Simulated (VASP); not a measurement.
# TiSe (P6_3/mmc) in VASP: further runs

The runs below take TiSe through single point, relaxation of cell and atoms, with PBE, r2SCAN, PBEsol.

Program: VASP 6.6.1. These are calculated values, not measurements. Logs are shortened: lines on timing, memory, paths and dates and some standing lists are left out, and cuts for length are marked.

## Step 1: The crystal as given

The structure is hexagonal, space group P6_3/mmc (No. 194). Conventional cell: a = 3.559 Å, b = 3.559 Å, c = 6.220 Å, α = 90.00°, β = 90.00°, γ = 120.00°. Se (site symmetry -6m2) has 6 Ti at 2.58 Å as nearest neighbours. Around Ti (site symmetry -3m) lie 6 Se at 2.58 Å.

## Step 2: Single point, PBE

The input, INCAR:

```
PREC     = Accurate       # precision mode
ENCUT    = 600            # plane-wave cutoff, eV
EDIFF    = 1E-6           # SCF threshold, eV
ISMEAR   = 0              # smearing method
SIGMA    = 0.05           # smearing width, eV
LREAL    = F              # projectors in reciprocal space
LASPH    = T              # aspherical terms in the spheres
NELM     = 100            # most SCF steps
ALGO     = Normal         # electronic algorithm
ISIF     = 2              # what is computed and relaxed
LWAVE    = F              # write WAVECAR
LCHARG   = F              # write CHGCAR
GGA      = PE             # functional
ADDGRID  = F
```

The input, KPOINTS:

```
Automatic mesh
0
Gamma
  6 6 3
```

The input, POSCAR:

```
TiSe
1.0
    3.5590000000      0.0000000000      0.0000000000
   -1.7795000000      3.0821844121      0.0000000000
    0.0000000000      0.0000000000      6.2200000000
Se Ti
2 2
Direct
    0.6666666667      0.3333333333      0.7500000000
    0.3333333333      0.6666666667      0.2500000000
    0.0000000000      0.0000000000      0.5000000000
    0.0000000000      0.0000000000      0.0000000000
```

Potentials or basis: VASP PAW PBE potentials, release 64 (Se, Ti_sv).

Launch:

```
> cat potpaw_PBE.64/Se/POTCAR potpaw_PBE.64/Ti_sv/POTCAR > POTCAR
> mpirun -np 1 vasp_std > vasp.out
```

OUTCAR:

```text
PREC = Accurate
   ENCUT = 600
   EDIFF = 1E-6
   ISMEAR = 0
   LREAL = F
   LASPH = T
   NELM = 100
   ISIF = 2
   GGA = PE

 Found     14 irreducible k-points:

 Following reciprocal coordinates:
            Coordinates               Weight
  0.000000  0.000000  0.000000      1.000000
  0.166667 -0.000000  0.000000      6.000000
  0.333333 -0.000000  0.000000      6.000000
  0.500000 -0.000000  0.000000      3.000000
  0.166667  0.166667  0.000000      6.000000
  0.333333  0.166667  0.000000     12.000000
   k-points           NKPTS =     14   k-points in BZ     NKDIM =     14   number of bands    NBANDS=     22
   number of dos      NEDOS =    301   number of ions     NIONS =      4
   total plane-waves  NPLWV =  39200
   dimension x,y,z NGX =    28 NGY =   28 NGZ =   50
   dimension x,y,z NGXF=    56 NGYF=   56 NGZF=  100
   ions per type =               2   2
   NGX,Y,Z   is equivalent  to a cutoff of  13.08, 13.08, 13.36 a.u.
   NGXF,Y,Z  is equivalent  to a cutoff of  26.16, 26.16, 26.73 a.u.
 SYSTEM =  unknown system
   PREC   = accura    normal or accurate (medium, high low for compatibility)
   ISTART =      0    job   : 0-new  1-cont  2-samecut
   ICHARG =      2    charge: 1-file 2-atom 10-const
   ISPIN  =      1    spin polarized calculation?
   LNONCOLLINEAR =      F non collinear calculations
   LSORBIT =      F    spin-orbit coupling
   LASPH  =      T    aspherical Exc in radial PAW
   ENCUT  =  600.0 eV  44.10 Ry    6.64 a.u.   7.11  7.11 12.42*2*pi/ulx,y,z
   NELM   =    100;   NELMIN=  2; NELMDL= -5     # of ELM steps
   EDIFF  = 0.1E-05   stopping-criterion for ELM
[... 18 lines left out ...]
     AMIX     =   0.40;   BMIX     =  1.00
     AMIX_MAG =   1.60;   BMIX_MAG =  1.00
  volume/ion in A,a.u.               =      17.06       115.11
  Fermi-wavevector in a.u.,A,eV,Ry     =   1.322868  2.499859 23.809937  1.749981
  Thomas-Fermi vector in A             =   2.452518
   LORBIT       =      0    0 simple, 1 ext, 2 COOP (PROOUT), +10 PAW based schemes
   GGA     = PE    functional components
[... 5 lines left out ...]
 non-spin polarized calculation
 Gauss-broadening in eV      SIGMA  =   0.05
  energy-cutoff  :      600.00
  volume of cell :       68.23
 maximum number of plane-waves:      2301
   NGX = 15   NGY = 15   NGZ = 25

 number of electron      35.9999992 magnetization

 Free energy of the ion-electron system (eV)
  ---------------------------------------------------
  ext. energy  EPLUGINS =         0.00000000
  ---------------------------------------------------
  free energy    TOTEN  =       -26.82635172 eV

  energy without entropy =      -26.81994284  energy(sigma->0) =      -26.82314728

 E-fermi :   8.8119     XC(G=0): -11.3248

 val. band max:        8.7844405991   @ k =   0.1667  -0.0000   0.3333
 cond. band min:       8.8460331385   @ k =   0.3333   0.1667   0.0000
 fundamental gap:      0.0615925394
 Fermi energy:         8.8119005934

 k-point     1 :       0.0000    0.0000    0.0000
  band No.  band energies     occupation
      1     -48.5376      2.00000
      2     -48.5171      2.00000
      3     -24.9439      2.00000
      4     -24.8355      2.00000
      5     -24.8355      2.00000
      6     -24.8114      2.00000
[... 14 lines left out ...]
     21       8.4353      2.00000
     22      10.0191      0.00000

 k-point     2 :       0.1667   -0.0000    0.0000
  band No.  band energies     occupation
      1     -48.5357      2.00000
      2     -48.5153      2.00000
      3     -24.9366      2.00000
      4     -24.8605      2.00000
      5     -24.8411      2.00000
      6     -24.8322      2.00000
[... 14 lines left out ...]
     21       9.3542      0.00000
     22       9.9735      0.00000

 k-point     3 :       0.3333   -0.0000    0.0000
  band No.  band energies     occupation
      1     -48.5318      2.00000
      2     -48.5117      2.00000
      3     -24.9228      2.00000
      4     -24.9091      2.00000
      5     -24.8735      2.00000
      6     -24.8523      2.00000
[... 14 lines left out ...]
     21       9.9233      0.00000
     22       9.9943      0.00000

 k-point     4 :       0.5000   -0.0000    0.0000
  band No.  band energies     occupation
      1     -48.5299      2.00000
      2     -48.5100      2.00000
      3     -24.9356      2.00000
      4     -24.9135      2.00000
      5     -24.8941      2.00000
      6     -24.8579      2.00000
[... 14 lines left out ...]
     21      10.1298      0.00000
     22      10.2669      0.00000

 k-point     5 :       0.1667    0.1667    0.0000
  band No.  band energies     occupation
      1     -48.5328      2.00000
      2     -48.5126      2.00000
      3     -24.9257      2.00000
      4     -24.8930      2.00000
      5     -24.8592      2.00000
      6     -24.8543      2.00000
[... 14 lines left out ...]
     21       9.7765      0.00000
     22       9.8189      0.00000

 k-point     6 :       0.3333    0.1667    0.0000
  band No.  band energies     occupation
      1     -48.5299      2.00000
      2     -48.5100      2.00000
      3     -24.9226      2.00000
      4     -24.9137      2.00000
      5     -24.8833      2.00000
      6     -24.8709      2.00000
[... 14 lines left out ...]
     21      10.0242      0.00000
     22      10.2010      0.00000

 [... further k-points ...]

------------------------ aborting loop because EDIFF is reached ----------------------------------------

  FORCE on cell =-STRESS in cart. coord.  units (eV):
  Direction    XX          YY          ZZ          XY          YZ          ZX
  --------------------------------------------------------------------------------------
  -------------------------------------------------------------------------------------
  Total        0.8098604      0.8098604      4.1291042      0.0000000     -0.0000000     -0.0000000
  in kB       19.0170762     19.0170762     96.9592917      0.0000000     -0.0000000     -0.0000000
  external PRESSURE =      44.9978147 kB  Pullay stress =       0.0000000 kB

 VOLUME and BASIS-vectors are now :
 -----------------------------------------------------------------------------
  energy-cutoff  :      600.00
  volume of cell :       68.23
      direct lattice vectors                 reciprocal lattice vectors
     3.559000000  0.000000000  0.000000000     0.280977803  0.162222610  0.000000000
    -1.779500000  3.082184412  0.000000000     0.000000000  0.324445220  0.000000000
     0.000000000  0.000000000  6.220000000     0.000000000  0.000000000  0.160771704

 POSITION                                       TOTAL-FORCE (eV/Angst)
 -----------------------------------------------------------------------------------
      1.77950      1.02739      4.66500        -0.000000      0.000000      0.000000
     -0.00000      2.05479      1.55500        -0.000000      0.000000      0.000000
      0.00000      0.00000      3.11000         0.000000     -0.000000      0.000000
      0.00000      0.00000      0.00000         0.000000     -0.000000      0.000000
 -----------------------------------------------------------------------------------
    total drift:                               -0.000000      0.000000     -0.000000

  FREE ENERGIE OF THE ION-ELECTRON SYSTEM (eV)
  ---------------------------------------------------
  free  energy   TOTEN  =       -26.8263517226 eV

  energy  without entropy=      -26.8199428413  energy(sigma->0) =      -26.82314728
```

It took 26 s on 1 thread of AMD EPYC 7R43 (Zen 3), shared host; peak memory 0.15 GiB.

The run converged, but some of its settings lie outside the range that counts as converged, so its numbers aren't taken as properties of the crystal.

What came out:

| Property | Result |
| --- | --- |
| Free energy | -26.8264 eV |
| Pressure | 4.5 GPa |
| Band gap on the k mesh | none (metal or under the smearing width) |

## Step 3: Single point, PBE

INCAR: that of step 2 with these lines changed.

```diff
@@ -1,3 +1,3 @@
 PREC     = Accurate       # precision mode
-ENCUT    = 600            # plane-wave cutoff, eV
+ENCUT    = 400            # plane-wave cutoff, eV
 EDIFF    = 1E-6           # SCF threshold, eV
```

The input, KPOINTS:

```
Automatic mesh
0
Gamma
  8 8 4
```

POSCAR is that of step 2.

Potentials or basis: VASP PAW PBE potentials, release 64 (Se, Ti_sv).

Launch:

```
> cat potpaw_PBE.64/Se/POTCAR potpaw_PBE.64/Ti_sv/POTCAR > POTCAR
> mpirun -np 1 vasp_std > vasp.out
```

OUTCAR:

```text
PREC = Accurate
   ENCUT = 400
   EDIFF = 1E-6
   ISMEAR = 0
   LREAL = F
   LASPH = T
   NELM = 100
   ISIF = 2
   GGA = PE

 Found     30 irreducible k-points:

 Following reciprocal coordinates:
            Coordinates               Weight
  0.000000  0.000000  0.000000      1.000000
  0.125000 -0.000000  0.000000      6.000000
  0.250000 -0.000000  0.000000      6.000000
  0.375000 -0.000000  0.000000      6.000000
  0.500000 -0.000000  0.000000      3.000000
  0.125000  0.125000  0.000000      6.000000
   k-points           NKPTS =     30   k-points in BZ     NKDIM =     30   number of bands    NBANDS=     22
   number of dos      NEDOS =    301   number of ions     NIONS =      4
   total plane-waves  NPLWV =  24192
   dimension x,y,z NGX =    24 NGY =   24 NGZ =   42
   dimension x,y,z NGXF=    48 NGYF=   48 NGZF=   84
   ions per type =               2   2
   NGX,Y,Z   is equivalent  to a cutoff of  11.21, 11.21, 11.23 a.u.
   NGXF,Y,Z  is equivalent  to a cutoff of  22.42, 22.42, 22.45 a.u.
 SYSTEM =  unknown system
   PREC   = accura    normal or accurate (medium, high low for compatibility)
   ISTART =      0    job   : 0-new  1-cont  2-samecut
   ICHARG =      2    charge: 1-file 2-atom 10-const
   ISPIN  =      1    spin polarized calculation?
   LNONCOLLINEAR =      F non collinear calculations
   LSORBIT =      F    spin-orbit coupling
   LASPH  =      T    aspherical Exc in radial PAW
   ENCUT  =  400.0 eV  29.40 Ry    5.42 a.u.   5.80  5.80 10.14*2*pi/ulx,y,z
   NELM   =    100;   NELMIN=  2; NELMDL= -5     # of ELM steps
   EDIFF  = 0.1E-05   stopping-criterion for ELM
[... 18 lines left out ...]
     AMIX     =   0.40;   BMIX     =  1.00
     AMIX_MAG =   1.60;   BMIX_MAG =  1.00
  volume/ion in A,a.u.               =      17.06       115.11
  Fermi-wavevector in a.u.,A,eV,Ry     =   1.322868  2.499859 23.809937  1.749981
  Thomas-Fermi vector in A             =   2.452518
   LORBIT       =      0    0 simple, 1 ext, 2 COOP (PROOUT), +10 PAW based schemes
   GGA     = PE    functional components
[... 5 lines left out ...]
 non-spin polarized calculation
 Gauss-broadening in eV      SIGMA  =   0.05
  energy-cutoff  :      400.00
  volume of cell :       68.23
 maximum number of plane-waves:      1275
 NGX is ok and might be reduce to    24
   NGX = 11   NGY = 11   NGZ = 21

 number of electron      36.0000029 magnetization

 Free energy of the ion-electron system (eV)
  ---------------------------------------------------
  ext. energy  EPLUGINS =         0.00000000
  ---------------------------------------------------
  free energy    TOTEN  =       -26.80276363 eV

  energy without entropy =      -26.79998190  energy(sigma->0) =      -26.80137276

 E-fermi :   8.8387     XC(G=0): -11.3261

 val. band max:        8.8069635272   @ k =   0.1250   0.1250   0.5000
 cond. band min:       8.8408093867   @ k =   0.1250   0.1250   0.2500
 fundamental gap:      0.0338458596
 Fermi energy:         8.8386628211

 k-point     1 :       0.0000    0.0000    0.0000
  band No.  band energies     occupation
      1     -48.5507      2.00000
      2     -48.5305      2.00000
      3     -24.9379      2.00000
      4     -24.8646      2.00000
      5     -24.8646      2.00000
      6     -24.8405      2.00000
[... 14 lines left out ...]
     21       8.4159      2.00000
     22      10.0106      0.00000

 k-point     2 :       0.1250   -0.0000    0.0000
  band No.  band energies     occupation
      1     -48.5492      2.00000
      2     -48.5289      2.00000
      3     -24.9335      2.00000
      4     -24.8792      2.00000
      5     -24.8679      2.00000
      6     -24.8527      2.00000
[... 14 lines left out ...]
     21       9.0591      0.00000
     22       9.9826      0.00000

 k-point     3 :       0.2500   -0.0000    0.0000
  band No.  band energies     occupation
      1     -48.5466      2.00000
      2     -48.5264      2.00000
      3     -24.9237      2.00000
      4     -24.9137      2.00000
      5     -24.8819      2.00000
      6     -24.8758      2.00000
[... 14 lines left out ...]
     21       9.7473      0.00000
     22       9.9391      0.00000

 k-point     4 :       0.3750   -0.0000    0.0000
  band No.  band energies     occupation
      1     -48.5438      2.00000
      2     -48.5240      2.00000
      3     -24.9494      2.00000
      4     -24.9123      2.00000
      5     -24.9110      2.00000
      6     -24.8837      2.00000
[... 14 lines left out ...]
     21       9.9218      0.00000
     22      10.0494      0.00000

 k-point     5 :       0.5000   -0.0000    0.0000
  band No.  band energies     occupation
      1     -48.5428      2.00000
      2     -48.5231      2.00000
      3     -24.9637      2.00000
      4     -24.9230      2.00000
      5     -24.9081      2.00000
      6     -24.8869      2.00000
[... 14 lines left out ...]
     21      10.1198      0.00000
     22      10.2428      0.00000

 k-point     6 :       0.1250    0.1250    0.0000
  band No.  band energies     occupation
      1     -48.5474      2.00000
      2     -48.5271      2.00000
      3     -24.9263      2.00000
      4     -24.9024      2.00000
      5     -24.8751      2.00000
      6     -24.8720      2.00000
[... 14 lines left out ...]
     21       9.3850      0.00000
     22       9.8953      0.00000

 [... further k-points ...]

------------------------ aborting loop because EDIFF is reached ----------------------------------------

  FORCE on cell =-STRESS in cart. coord.  units (eV):
  Direction    XX          YY          ZZ          XY          YZ          ZX
  --------------------------------------------------------------------------------------
  -------------------------------------------------------------------------------------
  Total        0.4748666      0.4748666      4.7050787      0.0000000      0.0000000      0.0000000
  in kB       11.1507798     11.1507798    110.4842787      0.0000000      0.0000000      0.0000000
  external PRESSURE =      44.2619461 kB  Pullay stress =       0.0000000 kB

 VOLUME and BASIS-vectors are now :
 -----------------------------------------------------------------------------
  energy-cutoff  :      400.00
  volume of cell :       68.23
      direct lattice vectors                 reciprocal lattice vectors
     3.559000000  0.000000000  0.000000000     0.280977803  0.162222610  0.000000000
    -1.779500000  3.082184412  0.000000000     0.000000000  0.324445220  0.000000000
     0.000000000  0.000000000  6.220000000     0.000000000  0.000000000  0.160771704

 POSITION                                       TOTAL-FORCE (eV/Angst)
 -----------------------------------------------------------------------------------
      1.77950      1.02739      4.66500        -0.000000      0.000000      0.000000
     -0.00000      2.05479      1.55500         0.000000      0.000000      0.000000
      0.00000      0.00000      3.11000         0.000000      0.000000      0.000000
      0.00000      0.00000      0.00000         0.000000      0.000000      0.000000
 -----------------------------------------------------------------------------------
    total drift:                               -0.000000      0.000000     -0.000000

  FREE ENERGIE OF THE ION-ELECTRON SYSTEM (eV)
  ---------------------------------------------------
  free  energy   TOTEN  =       -26.8027636278 eV

  energy  without entropy=      -26.7999818958  energy(sigma->0) =      -26.80137276
```

stdout:

```text
POSCAR found type information on POSCAR SeTi
 POSCAR found :  2 types and       4 ions
 scaLAPACK will be used
 LDA part: xc-table for (Slater+PW92), standard interpolation
 POSCAR, INCAR and KPOINTS ok, starting setup
 FFT: planning ... GRIDC
 FFT: planning ... GRID_SOFT
 FFT: planning ... GRID
 WAVECAR not read
 entering main loop
```

Wall time 28 s (1 thread of AMD EPYC 7R43 (Zen 3), shared host); peak memory 0.14 GiB.

These settings aren't checked as converged: the numbers below hold their error.

Results:

```yaml
Free_energy: -26.8028 eV
Pressure: 4.4 GPa
Band_gap_on_the_k_mesh: none (metal or under the smearing width)
```

(Part 1 of 3 ends here.)
